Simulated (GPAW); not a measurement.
# KBr (Fm-3m) in GPAW: a series of runs, part 2 of 2

GPAW 26.7.0. The steps go on from the part before.

### Step 3. Equation of state, PBE

Contents of run.py:

```python
from ase.eos import EquationOfState
from ase.io import Trajectory, read
from ase.units import GPa
from gpaw import GPAW, PW

atoms = read('KBr.xyz')

traj = Trajectory('eos.traj', 'w')
volumes, energies = [], []
for x in [0.94, 0.96, 0.98, 1.0, 1.02, 1.04, 1.06]:
    a = atoms.copy()
    a.set_cell(atoms.cell * x**(1 / 3), scale_atoms=True)
    calc = GPAW(mode=PW(600),
                xc='PBE',
                kpts={'size': (6, 6, 6), 'gamma': True},
                occupations={'name': 'fermi-dirac', 'width': 0.05},
                nbands=16,
                convergence={'density': 1e-05, 'energy': 1e-05},
                maxiter=150,
                txt=f'eos-{x:.2f}.txt')
    a.calc = calc
    energies.append(a.get_potential_energy(force_consistent=True))
    volumes.append(a.get_volume())
    p = -a.get_stress()[:3].mean() / GPa
    calc.write(f'eos-{x:.2f}.gpw')
    traj.write(a)
    print(f'{x:.2f} {volumes[-1]:10.4f} A^3 {energies[-1]:14.6f} eV {p:9.3f} GPa', flush=True)

v0, e0, B = EquationOfState(volumes, energies, eos='birchmurnaghan').fit()
print(f'V0 = {v0:.4f} A^3, E0 = {e0:.6f} eV, B0 = {B / GPa:.2f} GPa')
```

Contents of KBr.xyz:

```xyz
2
Lattice="0.0000000000 3.3000000000 3.3000000000 3.3000000000 0.0000000000 3.3000000000 3.3000000000 3.3000000000 0.0000000000" Properties=species:S:1:pos:R:3 pbc="T T T"
Br     3.3000000000      3.3000000000      3.3000000000
K      0.0000000000      0.0000000000      0.0000000000
```

Potentials or basis: GPAW PAW data sets (gpaw-data 1.2.1), pw.

Command:

```sh
OMP_NUM_THREADS=1 python run.py
```

Output:

```text
__  _  _
 | _ |_)|_||  |
 |__||  | ||/\| - 26.7.0

Input parameters:
  mode=PW(ecut=600.0),
  convergence={'density': 1e-05, 'energy': 1e-05},
  kpts=MonkhorstPack(size=(6, 6, 6), gamma=True),
  maxiter=150,
  nbands=16,
  occupations=Occupations(name='fermi-dirac', width=0.05),
  xc=XC(name='PBE')

Diagonalizing LCAO Hamiltonian
Converting LCAO to pw mode

                 Br

       K

Atoms  # Å, Bohr magnetons
|   | symbol |        x |        y |        z |    initial magnetic moments |
|---|--------|----------|----------|----------|-----------------------------|
| 0 |     Br | 3.255400 | 3.255400 | 3.255400 | ( 0.0000,  0.0000,  0.0000) |
| 1 |      K | 0.000000 | 0.000000 | 0.000000 | ( 0.0000,  0.0000,  0.0000) |

Unit cell  # Å
| periodic |        x |        y |        z |  lengths |    angles |
|----------|----------|----------|----------|----------|-----------|
|      yes | 0.000000 | 3.255400 | 3.255400 | 4.603831 | 60.000000 |
|      yes | 3.255400 | 0.000000 | 3.255400 | 4.603831 | 60.000000 |
|      yes | 3.255400 | 3.255400 | 0.000000 | 4.603831 | 60.000000 |

Number of symmetries: 48
[... 51 lines left out ...]

BZ-sampling:
  Number of BZ points: 216
  Number of IBZ points: 16

  Monkhorst-Pack size: [6, 6, 6]
  Monkhorst-Pack shift: [0.08333333333333333, 0.08333333333333333, 0.08333333333333333]

K-points  # in reciprocal-cell coordinates
|     |                                coordinates |     weight |
|-----|--------------------------------------------|------------|
|   0 | (  0.00000000,   0.00000000,   0.00000000) | 0.00462963 |
|   1 | (  0.16666667,   0.16666667,   0.00000000) | 0.02777778 |
|   2 | (  0.16666667,   0.16666667,   0.16666667) | 0.03703704 |
|   3 | (  0.33333333,   0.16666667,   0.16666667) | 0.05555556 |
|   4 | (  0.33333333,   0.33333333,  -0.33333333) | 0.05555556 |
|   5 | (  0.33333333,   0.33333333,   0.00000000) | 0.02777778 |
|   6 | (  0.33333333,   0.33333333,   0.16666667) | 0.11111111 |
|   7 | (  0.33333333,   0.33333333,   0.33333333) | 0.03703704 |
|   8 | (  0.50000000,   0.33333333,  -0.33333333) | 0.11111111 |
|   9 | (  0.50000000,   0.33333333,  -0.16666667) | 0.05555556 |
| ... |                                            |            |
|  15 | (  0.50000000,   0.50000000,   0.50000000) | 0.01851852 |

Plane wave coefficients: 2332
Cutoff: 600.0 eV

Spin-components: 1 (collinear spins)
Bands:           16
Projectors:      10
Spin-degeneracy: 2
Datatype:        complex128

Parallelization:
  kpt:    1
  domain: 1
  band:   1

Density:
  Valence electrons: 16.0
  Components: 1
  Grid points: [27 27 27]
  Charge: 0.0  # |e|

Potential:
  Grid points: [27 27 27]

species:
  Br:
    name:    Bromine
    Z:       35.0
    valence: 7
    core:    28
    charge:  0.0  # [|e|]
    compensation charges:
      type: gauss
      rc: 0.35  # [Å]
      lmax: 2
    cutoffs:
      filter: 1.98  # [Å]
      core: 2.38  # [Å]
    projectors
    | kind |    occ | energy [eV] | rcut [Å] |
    |------|--------|-------------|----------|
    |   4s |  2.000 |     -20.121 |    1.111 |
    |   4p |  5.000 |      -7.861 |    1.111 |
    |    s |        |       7.091 |    1.111 |
    |    p |        |      19.351 |    1.111 |
    |    d |        |       0.000 |    1.111 |

    Using partial waves for Br as LCAO basis

  K:
    name:    Potassium
    Z:       19.0
    valence: 9
    core:    10
    charge:  0.0  # [|e|]
    compensation charges:
      type: gauss
      rc: 0.35  # [Å]
      lmax: 2
    cutoffs:
      filter: 1.91  # [Å]
      core: 1.27  # [Å]
    projectors
    | kind |    occ | energy [eV] | rcut [Å] |
    |------|--------|-------------|----------|
    |   3s |  2.000 |     -35.338 |    1.122 |
    |   4s |  1.000 |      -2.319 |    1.122 |
    |   3p |  6.000 |     -18.813 |    1.106 |
    |    p |        |       8.398 |    1.106 |
    |    d |        |       0.000 |    0.937 |

    Using partial waves for K as LCAO basis

Reference energy: -87284.500948  # eV

eigensolver:
  PPCG
  Converge bands: occupied
  niter=2

density mixing:
  MSR1-Mixer
  Pratt-step length: 0.05
  Maximum mixing coefficient: 0.75
  Old densities: 10
  SVD Regularization: 0.005
  Good broyden scale: 1.0
  Trust region scale: 1.0
  Backstep threshold: 4.0
  History deletion threshold: 6.0
  Fourier metric: weight=20.0, sigma=0.015

occupation numbers:
  Fermi-Dirac:
    width: 0.0500  # eV

poisson solver:
  ecut: 4800.0  # eV

xc functional:
  name: PBE with 2 nearest neighbor stencil

convergence criteria:
- Maximum integral of absolute [dens]ity change: 1e-05 electrons / valence electron
- Maximum [total energy] change in last 3 cyles: 1e-05 eV / valence electron
- Maximum integral of absolute [eigenst]ate change: 4e-08 eV^2 / valence electron
maximum number of iterations: 150

SCF iterations
|iter     | |      energy | eigst |  dens |
|---------|-|-------------|-------|-------|
|iter:   1| |   -6.476986 | -0.26 |       |
|iter:   2| |   -6.455709 | -2.38 | -1.33 |
|iter:   3| |   -6.355431 | -2.08 | -1.36 |
|iter:   4| |   -6.357774 | -3.34 | -1.72 |
|iter:   5| |   -6.359818 | -4.17 | -2.08 |
|iter:   6| |   -6.359959 | -5.43 | -2.81 |
|iter:   7| |   -6.359967c| -6.76 | -3.56 |
|iter:   8| |   -6.359969c| -7.32 | -3.99 |
|iter:   9| |   -6.359969c| -8.21c| -5.16c|

Converged in 9 steps
Energy contributions relative to reference atoms: (reference = -87284.500948)

Energy contributions:
  Kinetic:           6.201409
  Coulomb:          -5.185367
  Zero:             -0.666031
  External:          0.000000
  Xc:               -6.709980
  Entropy:          -0.000000
  Spinorbit:         0.000000
  ----------------------------
  Free energy:      -6.359969
  Extrapolated:     -6.359969

dipole moment: (-23.723362, -23.723362, -23.723362)  # |e|*Ang

Fermi level: 1.910
Eigenvalues  # (at kpt = [0.000, 0.000, 0.000])
| band index |      eig [eV] | occ [0-2] |
|------------|---------------|-----------|
|          0 |       -27.632 |     2.000 |
|          1 |       -12.297 |     2.000 |
|          2 |       -11.146 |     2.000 |
|          3 |       -11.146 |     2.000 |
|          4 |       -11.146 |     2.000 |
|          5 |         0.034 |     2.000 |
[... 8 lines left out ...]
|         14 |        11.752 |     0.000 |
|         15 |        15.839 |     0.000 |

Gap: 4.555 eV
Transition (v -> c):
  (s=0, k=0, n=7, [0.00, 0.00, 0.00]) -> (s=0, k=0, n=8, [0.00, 0.00, 0.00])
No difference between direct/indirect transitions

Stress tensor  # eV/Ang^3
|         x |         y |         z |
|-----------|-----------|-----------|
| -0.009064 |  0.000000 |  0.000000 |
|  0.000000 | -0.009064 | -0.000000 |
|  0.000000 | -0.000000 | -0.009064 |

# Writing to eos-0.96.gpw (mode='')
```

stdout:

```text
0.94    67.5616 A^3      -6.344863 eV     1.897 GPa
0.96    68.9990 A^3      -6.359969 eV     1.452 GPa
0.98    70.4365 A^3      -6.371291 eV     1.055 GPa
1.00    71.8740 A^3      -6.379228 eV     0.699 GPa
1.02    73.3115 A^3      -6.384150 eV     0.381 GPa
1.04    74.7490 A^3      -6.386385 eV     0.097 GPa
1.06    76.1864 A^3      -6.386186 eV    -0.158 GPa
V0 = 75.3423 A^3, E0 = -6.386577 eV, B0 = 13.45 GPa
```

Run time: 73 s. Hardware: 1 thread of Arm Neoverse V2, shared host; peak memory 0.23 GiB.

What came out:

| Property | Result |
| --- | --- |
| Equilibrium volume | 37.67 Å³/atom |
| Bulk modulus | 13.5 GPa |
| Pressure derivative of the bulk modulus | 4.8 |

Energy against volume, from the lowest point:
```tsv
volume (Å³/atom)	energy (meV/atom)
33.781	20.76
34.500	13.21
35.218	7.55
35.937	3.58
36.656	1.12
37.374	0.00
38.093	0.10
```

PBE usually gives volumes a little too large and moduli too small. Zero-point motion and thermal expansion aren't in these numbers.

### Step 4. Equation of state, vdW-DF

run.py: that of step 3 with these lines changed.

```diff
@@ -5,3 +5,3 @@
 
-atoms = read('KBr.xyz')
+atoms = read('POSCAR')
 
@@ -13,3 +13,3 @@
     calc = GPAW(mode=PW(600),
-                xc='PBE',
+                xc={'name': 'vdW-DF', 'backend': 'libvdwxc'},
                 kpts={'size': (6, 6, 6), 'gamma': True},
@@ -23,6 +23,5 @@
     volumes.append(a.get_volume())
-    p = -a.get_stress()[:3].mean() / GPa
     calc.write(f'eos-{x:.2f}.gpw')
     traj.write(a)
-    print(f'{x:.2f} {volumes[-1]:10.4f} A^3 {energies[-1]:14.6f} eV {p:9.3f} GPa', flush=True)
+    print(f'{x:.2f} {volumes[-1]:10.4f} A^3 {energies[-1]:14.6f} eV', flush=True)
```

Contents of POSCAR:

```
KBr
1.0
    0.0000000000      3.3000000000      3.3000000000
    3.3000000000      0.0000000000      3.3000000000
    3.3000000000      3.3000000000      0.0000000000
Br K
1 1
Direct
    0.5000000000      0.5000000000      0.5000000000
    0.0000000000      0.0000000000      0.0000000000
```

Command:

```sh
OMP_NUM_THREADS=1 python run.py
```

Wall time 79 s (1 thread of Arm Neoverse V2, shared host); peak memory 0.26 GiB.

The run converged. Its results:

```yaml
Equilibrium_volume: "38.53 Å³/atom (rough: see the caveat)"
Bulk_modulus: 13.8 GPa (rough)
```

Energy against volume, from the lowest point:
| volume (Å³/atom) | energy (meV/atom) |
| --- | --- |
| 33.781 | 31.88 |
| 34.500 | 22.02 |
| 35.218 | 14.21 |
| 35.937 | 8.37 |
| 36.656 | 4.09 |
| 37.374 | 1.31 |
| 38.093 | 0.00 |

Caveat: the minimum lies near or beyond the end of the volumes run; the PAW data sets were made with another functional, which shifts forces and pressure a little.

### Step 5. One-shot levels of the hybrid HSE06, LDA

Contents of run.py:

```python
import numpy as np
import spglib
from ase import Atoms
from ase.dft.bandgap import bandgap
from ase.io import read, write
from ase.units import GPa
from gpaw import GPAW, PW
from gpaw.hybrids import NonSelfConsistentHybridXCCalculator
from gpaw.hybrids.energy import non_self_consistent_energy

atoms = read('KBr.cif')
cell, positions, numbers = spglib.find_primitive(
    (atoms.cell[:], atoms.get_scaled_positions(), atoms.numbers), symprec=1e-4)
atoms = Atoms(numbers, cell=cell, scaled_positions=positions, pbc=True)

calc = GPAW(mode=PW(500),
            xc='LDA',
            kpts={'size': (4, 4, 4), 'gamma': True},
            occupations={'name': 'fermi-dirac', 'width': 0.05},
            nbands=18,
            convergence={'density': 1e-05, 'energy': 1e-05, 'bands': 14, 'eigenstates': 1e-07},
            maxiter=150,
            txt='gpaw.txt')
atoms.calc = calc
energy = atoms.get_potential_energy()
forces = atoms.get_forces()
stress = atoms.get_stress()
calc.write('gs.gpw')
write('result.traj', atoms)
print(f'Energy: {energy:.6f} eV')
print('Forces (eV/A):')
print(forces.round(4))
print('Stress (GPa):', (stress / GPa).round(3))
print('Fermi level:', round(calc.get_fermi_level(), 4), 'eV')
print(f'Gap: {bandgap(calc)[0]:.4f} eV, direct: {bandgap(calc, direct=True)[0]:.4f} eV')

for xc in ['HSE06', 'YS-PBE0', 'EXX']:
    e = non_self_consistent_energy(calc, xc).sum()
    print(f'{xc} energy on these orbitals: {e:.6f} eV')
    nsc = NonSelfConsistentHybridXCCalculator.from_dft_calculation(
        calc.dft, xc, log=f'levels-{xc}.txt')
    dft_skn, hyb_skn = nsc.calculate(calc.dft.ibzwfs, 0, 14)
    np.savetxt(f'levels-{xc}.dat', hyb_skn.reshape((-1, hyb_skn.shape[-1])), fmt='%.4f')
```

KBr.cif is that of step 2.

Potentials or basis: the program's PAW data sets (release 1.2.1) made for this functional, pw.

Command:

```sh
OMP_NUM_THREADS=1 python run.py
```

gpaw.txt:

```text
__  _  _
 | _ |_)|_||  |
 |__||  | ||/\| - 26.7.0

Input parameters:
  mode=PW(ecut=500.0),
  convergence={'density': 1e-05, 'energy': 1e-05, 'bands': 14, 'eigenstates': 1e-07},
  kpts=MonkhorstPack(size=(4, 4, 4), gamma=True),
  maxiter=150,
  nbands=18,
  occupations=Occupations(name='fermi-dirac', width=0.05),
  xc=XC(name='LDA')

Diagonalizing LCAO Hamiltonian
Converting LCAO to pw mode

                 Br

       K

Atoms  # Å, Bohr magnetons
|   | symbol |        x |        y |        z |    initial magnetic moments |
|---|--------|----------|----------|----------|-----------------------------|
| 0 |     Br | 3.300000 | 3.300000 | 3.300000 | ( 0.0000,  0.0000,  0.0000) |
| 1 |      K | 0.000000 | 0.000000 | 0.000000 | ( 0.0000,  0.0000,  0.0000) |

Unit cell  # Å
| periodic |        x |        y |        z |  lengths |    angles |
|----------|----------|----------|----------|----------|-----------|
|      yes | 0.000000 | 3.300000 | 3.300000 | 4.666905 | 60.000000 |
|      yes | 3.300000 | 0.000000 | 3.300000 | 4.666905 | 60.000000 |
|      yes | 3.300000 | 3.300000 | 0.000000 | 4.666905 | 60.000000 |

Number of symmetries: 48
[... 51 lines left out ...]

BZ-sampling:
  Number of BZ points: 64
  Number of IBZ points: 8

  Monkhorst-Pack size: [4, 4, 4]
  Monkhorst-Pack shift: [0.125, 0.125, 0.125]

K-points  # in reciprocal-cell coordinates
|   |                                coordinates |     weight |
|---|--------------------------------------------|------------|
| 0 | (  0.00000000,   0.00000000,   0.00000000) | 0.01562500 |
| 1 | (  0.25000000,   0.25000000,   0.00000000) | 0.09375000 |
| 2 | (  0.25000000,   0.25000000,   0.25000000) | 0.12500000 |
| 3 | (  0.50000000,   0.25000000,  -0.25000000) | 0.09375000 |
| 4 | (  0.50000000,   0.25000000,   0.25000000) | 0.18750000 |
| 5 | (  0.50000000,   0.50000000,   0.00000000) | 0.04687500 |
| 6 | (  0.50000000,   0.50000000,   0.25000000) | 0.37500000 |
| 7 | (  0.50000000,   0.50000000,   0.50000000) | 0.06250000 |

Plane wave coefficients: 1850
Cutoff: 500.0 eV

Spin-components: 1 (collinear spins)
Bands:           18
Projectors:      10
Spin-degeneracy: 2
Datatype:        complex128

Parallelization:
  kpt:    1
  domain: 1
  band:   1

Density:
  Valence electrons: 16.0
  Components: 1
  Grid points: [25 25 25]
  Charge: 0.0  # |e|

Potential:
  Grid points: [25 25 25]

species:
  Br:
    name:    Bromine
    Z:       35.0
    valence: 7
    core:    28
    charge:  0.0  # [|e|]
    compensation charges:
      type: gauss
      rc: 0.35  # [Å]
      lmax: 2
    cutoffs:
      filter: 1.98  # [Å]
      core: 2.38  # [Å]
    projectors
    | kind |    occ | energy [eV] | rcut [Å] |
    |------|--------|-------------|----------|
    |   4s |  2.000 |     -20.306 |    1.111 |
    |   4p |  5.000 |      -8.003 |    1.111 |
    |    s |        |       6.906 |    1.111 |
    |    p |        |      19.208 |    1.111 |
    |    d |        |       0.000 |    1.111 |

    Using partial waves for Br as LCAO basis

  K:
    name:    Potassium
    Z:       19.0
    valence: 9
    core:    10
    charge:  0.0  # [|e|]
    compensation charges:
      type: gauss
      rc: 0.35  # [Å]
      lmax: 2
    cutoffs:
      filter: 1.91  # [Å]
      core: 1.27  # [Å]
    projectors
    | kind |    occ | energy [eV] | rcut [Å] |
    |------|--------|-------------|----------|
    |   3s |  2.000 |     -35.177 |    1.122 |
    |   4s |  1.000 |      -2.428 |    1.122 |
    |   3p |  6.000 |     -18.839 |    1.106 |
    |    p |        |       8.373 |    1.106 |
    |    d |        |       0.000 |    0.937 |

    Using partial waves for K as LCAO basis

Reference energy: -87153.214374  # eV

eigensolver:
  PPCG
  Converge bands: 14
  niter=2

density mixing:
  MSR1-Mixer
  Pratt-step length: 0.05
  Maximum mixing coefficient: 0.75
  Old densities: 10
  SVD Regularization: 0.005
  Good broyden scale: 1.0
  Trust region scale: 1.0
  Backstep threshold: 4.0
  History deletion threshold: 6.0
  Fourier metric: weight=20.0, sigma=0.015

occupation numbers:
  Fermi-Dirac:
    width: 0.0500  # eV

poisson solver:
  ecut: 4000.0  # eV

xc functional:
  name: None

convergence criteria:
- Maximum integral of absolute [dens]ity change: 1e-05 electrons / valence electron
- Maximum [total energy] change in last 3 cyles: 1e-05 eV / valence electron
- Maximum integral of absolute [eigenst]ate change: 1e-07 eV^2 / valence electron
maximum number of iterations: 150

SCF iterations
|iter     | |      energy | eigst |  dens |
|---------|-|-------------|-------|-------|
|iter:   1| |   -7.141565 | +2.15 |       |
|iter:   2| |   -7.118182 | +0.91 | -1.34 |
|iter:   3| |   -6.998353 | +0.18 | -1.37 |
|iter:   4| |   -6.994372 | -1.24 | -1.74 |
|iter:   5| |   -6.994291 | -2.31 | -2.13 |
|iter:   6| |   -6.994309c| -3.80 | -2.83 |
|iter:   7| |   -6.994310c| -4.73 | -3.65 |
|iter:   8| |   -6.994310c| -6.03 | -4.12 |
|iter:   9| |   -6.994310c| -6.77 | -5.71c|
|iter:  10| |   -6.994310c| -7.65c| -6.12c|

Converged in 10 steps
Energy contributions relative to reference atoms: (reference = -87153.214374)

Energy contributions:
  Kinetic:           2.127885
  Coulomb:          -1.921773
  Zero:             -0.676863
  External:          0.000000
  Xc:               -6.523559
  Entropy:          -0.000000
  Spinorbit:         0.000000
  ----------------------------
  Free energy:      -6.994310
  Extrapolated:     -6.994310

dipole moment: (-23.978318, -23.978318, -23.978318)  # |e|*Ang

Fermi level: 1.254
Eigenvalues  # (at kpt = [0.000, 0.000, 0.000])
| band index |      eig [eV] | occ [0-2] |
|------------|---------------|-----------|
|          0 |       -27.913 |     2.000 |
|          1 |       -12.832 |     2.000 |
|          2 |       -11.624 |     2.000 |
|          3 |       -11.624 |     2.000 |
|          4 |       -11.624 |     2.000 |
|          5 |        -0.480 |     2.000 |
[... 8 lines left out ...]
|         14 |        10.729 |     0.000 |
|         15 |        14.469 |     0.000 |
|        ... |               |           |
|         17 |        14.795 |     0.000 |

Gap: 4.037 eV
Transition (v -> c):
  (s=0, k=0, n=7, [0.00, 0.00, 0.00]) -> (s=0, k=0, n=8, [0.00, 0.00, 0.00])
No difference between direct/indirect transitions

Forces  # eV/Ang
|       x |       y |       z |
|---------|---------|---------|
| 0.00000 | 0.00000 | 0.00000 |  # Br   0
| 0.00000 | 0.00000 | 0.00000 |  # K    1

Stress tensor  # eV/Ang^3
|         x |         y |         z |
|-----------|-----------|-----------|
|  0.010979 | -0.000000 | -0.000000 |
| -0.000000 |  0.010979 |  0.000000 |
| -0.000000 |  0.000000 |  0.010979 |

# Writing to gs.gpw (mode='')
```

It took 2.8 min on 1 thread of Arm Neoverse V2, shared host; peak memory 0.41 GiB.

Results:

```yaml
Free_energy: -6.9943 eV
Pressure: -1.8 GPa
Band_gap_on_the_k_mesh: 4.04 eV, direct
Band_gap_of_the_one-shot_hybrid: 5.51 eV
Direct_band_gap_of_the_one-shot_hybrid: 5.51 eV
```

Band gaps from one-shot exact exchange on these states (eV): hse06 5.51, ys_pbe0 5.57, hf 11.78

Caveat: the k mesh is coarse; the cutoff is short for stress and forces, so pressures can be off by a GPa or more; energy and the plain gap are those of the semilocal run; the hybrids' values are one shot on its orbitals and mesh.
